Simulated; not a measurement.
## HfTc: from λ and ω_log to T_c (computed with an electronic-structure code)

Space group Pm-3m (No. 221), 2 atoms in the cell of the first input below: a = 3.267 Å, b = 3.267 Å, c = 3.267 Å, α = 90.00°, β = 90.00°, γ = 90.00°.

The structure is a measured one, not always of the ambient phase, relaxed without spin–orbit coupling to zero pressure (pressure 0.0 GPa with this functional, without spin–orbit coupling). Functional: PBE.

Input:

```yaml
crystal:
  lattice:
    - [3.2671735964, 0.0, 0.0]
    - [0.0, 3.2671735964, 0.0]
    - [0.0, 0.0, 3.2671735964]
  atoms:
    - { symbol: Hf, position: [0.0, 0.0, 0.0] }
    - { symbol: Tc, position: [0.5, 0.5, 0.5] }
basis:
  ecutwfc: 600
  ecutrho_ratio: 5
kpoints:
  mp_grid: { grid: [10, 10, 10] }
hamiltonian:
  xc: pbe
scf:
  occupations: { method: methfessel_paxton, width: 0.2 }
output: {}
phonons:
  supercell: [2, 2, 2]
  qpath:
    path:
      - [[0.0, 0.0, 0.0], [0.0, 0.5, 0.0], [0.5, 0.5, 0.0], [0.0, 0.0, 0.0], [0.5, 0.5, 0.5], [0.0, 0.5, 0.0]]
      - [[0.5, 0.5, 0.5], [0.5, 0.5, 0.0]]
    npoints: 6
  electrical_resistivity: { mesh: [20, 20, 20], temperatures: [50, 100, 200, 300, 500] }
  superconductivity: { mesh: [20, 20, 20], eliashberg_equations: false }
  masses: [{ species: Tc, mass: 98.0 }]
```

```bash
dft run input.yaml --threads 8 --pin off --max-ram 15360MiB --backend cpu --events-out ev --progress --plain --runs-dir out
```

Time: 120 s on 8 threads of Arm Neoverse V2, with other jobs on the host, peak memory 4.2 GiB.

On the finest mesh λ = 0.3455, ω_log = 16.471 meV, N(E_F) = 0.786 states per eV, spin and cell. λ by mesh: 20×20×20 0.346, 10×10×10 0.367, 5×5×5 0.398.

**Question.** What T_c does McMillan's formula in the Allen–Dynes form give for μ* = 0.10?

**Answer.** T_c = (ω_log/1.2) exp[−1.04(1+λ)/(λ − μ*(1+0.62λ))] = (191.14 K/1.2) × exp(−1.3993/0.2241) = 0.31 K. λ still moved by 6 % between the two finest meshes, so T_c isn't settled to the digits shown. By mesh, finest first, the same formula gives 0.31, 0.47, 0.79 K.

| μ* | McMillan (K) | Allen–Dynes with strong-coupling factors (K) |
| --- | --- | --- |
| 0.08 | 0.57 | 0.58 |
| 0.10 | 0.31 | 0.31 |
| 0.12 | 0.14 | 0.15 |
| 0.13 | 0.09 | 0.09 |
| 0.14 | 0.05 | 0.06 |
| 0.16 | 0.02 | 0.02 |
| 0.20 | 0.00 | 0.00 |

Caveats: no spin-orbit coupling, which matters for these elements; small supercell, couplings not converged in it; with so small a supercell and a typed μ*, T_c can miss a measured one by a factor of two or more; λ is not converged in the mesh, and T_c depends on it steeply.

HfTc comes out as a weak-coupling superconductor, with λ = 0.3455 and a T_c well below that of good transition-metal superconductors. The phonon scale is not the bottleneck: the phonon-mediated attraction only modestly exceeds the Coulomb repulsion, so their small difference in the exponent controls T_c. Raising μ* from 0.08 to 0.16 therefore lowers the McMillan value from 0.57 to 0.02 K, while the strong-coupling factors hardly matter. The 0.00 K entry at μ* = 0.20 is a rounded, exponentially small temperature, not a loss of the superconducting solution, since the net attraction in the formula is still positive.

The modest N(E_F) probably contributes to the weak coupling. With a group 4 and a group 7 metal in a CsCl-type lattice, the d band is about half filled, and the Fermi level may lie near the dip between bonding and antibonding states. The listed quantities do not separate this effect from weak electron–phonon matrix elements or stiff bonds.
